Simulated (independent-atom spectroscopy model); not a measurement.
# SmP: photoelectron survey

Material: SmP, density 6.302 g/cm³ (from a cell in the Crystallography Open Database). Simulated without chemical shifts from Dirac-Slater cross sections, dipole angular factors and TPP-2M paths; analyser transmission is flat. The TPP-2M gap parameter is set to 0, which shortens the paths if the solid is an insulator. The tabulated P 2p energy lies about 5 eV above that of elemental phosphorus, near the values of phosphates. Listed are full shells bound by more than 14 eV, with kinetic energy above 150 eV and area above 1 % of the strongest (a doublet is listed only if both partners pass the cuts on binding and kinetic energy, and then whole if its stronger partner passes 1 %); Auger lines and the 2s levels of N, O and F are left out, and shallow levels are bands in real solids.

Conditions: photon energy 1253.6 eV, 54.7° between source and analyser.

```csv
binding energy (eV),assignment,relative intensity
16.2,P 3s,1.3
21.3,Sm 5p,8.1
37.4,Sm 5s,2.8
129.0,Sm 4d,100.0
135.3,P 2p3/2,10.2
136.2,P 2p1/2,5.2
189.3,P 2s,12.5
247.4,Sm 4p3/2,33.0
265.6,Sm 4p1/2,14.7
347.2,Sm 4s,12.1
```
